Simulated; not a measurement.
**Sc$_{6}$Te$_{2}$Ru: computed properties**

All numbers below come from DFT PBEsol, scalar-relativistic, plane waves, PAW.

Settings: cutoff 420 eV, Γ-centred mesh 6×6×10 on the computed 9-atom cell, Gaussian smearing of 0.10 eV; no spin polarisation.

The structure is relaxed at this level of theory with its symmetry kept. Whether it is the stable form of this composition wasn't checked.

Symmetry: P-62m, No. 189, hexagonal system. Conventional cell: a = 7.664 Å, b = 7.664 Å, c = 3.767 Å, α = 90.00°, β = 90.00°, γ = 120.00°. Sc (site symmetry m2m) is surrounded by 2 Ru at 2.63 Å and 2 Te at 2.98 Å. Sc (site symmetry m2m) has 1 Ru at 2.98 Å and 4 Te at 3.03 Å and 6 Sc at 3.21 to 3.41 Å as nearest neighbours. Te (site symmetry -6) has 9 Sc at 2.98 to 3.03 Å as nearest neighbours. Around Ru (site symmetry -62m) lie 9 Sc at 2.63 to 2.98 Å.

| Property | Result |
| --- | --- |
| Volume per atom | 21.29 Å³ |
| Formation energy from the elements' standard states (uncorrected) | -0.762 eV/atom |
| Kohn–Sham band gap | none (metal) |
| Density of states at the Fermi level | 8.38 states/eV per cell |
| Löwdin character within 0.5 eV of the Fermi level | Sc 3d 79 %, unprojected 7 % |
| Bulk modulus | 79 GPa |
| Its pressure derivative | 4.5 |
| Bader charges (e) | Sc (3 in the cell) 1.09, Sc (3 in the cell) 1.12, Te (2 in the cell) -1.78, Ru (1 in the cell) -3.06 |

Spin-orbit coupling is left out, which matters for the bands of heavy elements.

Time and hardware: 12 of the runs behind this (inputs of 2 to 9 atoms) needed 3.1 s to 4.1 min of wall time each (median 2.6 min), on 1 to 4 threads of Arm Neoverse V1 (where recorded). Among them: PBEsol fixed-volume relaxation (7 runs), 2.4 to 3.3 min each on 2 threads; PBEsol cell relaxation, 4.1 min on 2 threads. The times give a sense of scale, and aren't a controlled comparison. Some hosts were shared, so the times are rough. The program was a development build.
